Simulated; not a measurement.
# Band alignment of van der Waals layers

Plane-wave DFT, PBE (D3 dispersion in the geometry where needed), scalar-relativistic PAW potentials, cutoff 420 eV, no spin-orbit coupling; no spin polarisation. Each layer was relaxed alone in vacuum; layers built from a prototype may never have been made or may have a lower form. Levels count down from the vacuum level.

```tsv
layer	valence top (eV)	conduction bottom (eV)
SnS₂ (P-3m1 as a slab)	6.77	5.19
SnO (P4/nmm as a slab)	5.40	2.36
TiO₂ (P-3m1 as a slab, built from a prototype)	8.31	5.57
SnSe₂ (P-3m1 as a slab)	5.96	5.19
```

**Question.** Line the vacuum levels up. What type is each pair, where do electrons and holes collect, and what gap is left across the pair?

**Answer.**
| pair | type | electrons | holes | highest valence top to lowest conduction bottom (eV) |
| --- | --- | --- | --- | --- |
| SnS₂ / SnO | II (staggered) | SnS₂ | SnO | 0.21 |
| SnS₂ / TiO₂ | II (staggered), close call | TiO₂ | SnS₂ | 1.20 |
| SnS₂ / SnSe₂ | II (staggered), close call | SnS₂ | SnSe₂ | 0.77 |
| SnO / TiO₂ | III (broken) | TiO₂ | SnO | -0.17 |
| SnO / SnSe₂ | II (staggered), close call | SnSe₂ | SnO | 0.21 |
| TiO₂ / SnSe₂ | II (staggered), close call | TiO₂ | SnSe₂ | 0.39 |

Electrons fall to the conduction band that lies deepest under vacuum, holes rise to the shallowest valence band. Type II parts the carriers (detectors, tunnel transistors once the gap left is small), type I gathers them (emitters), and in type III charge moves over until a dipole builds up, so the rule fails there. It holds best for weak coupling; no stack was computed, and quasiparticle corrections widen the gap of a free layer by about 1 eV or more. That can turn type III into II. A close call has an offset or a gap across the pair under 0.1 eV in size, or puts a carrier in the layer whose edges move out most (as a rule the one with the wider gap) by a margin that the corrections can undo; such pairs can change type.

Spin-orbit coupling, left out, can lift the valence top by a tenth of an eV or more in selenides, tellurides and layers of other heavy elements.

Cost: about 3.1 core-minutes for the runs cited, on Intel Xeon 6975P-C (Granite Rapids), Arm Neoverse V1 (shared hosts).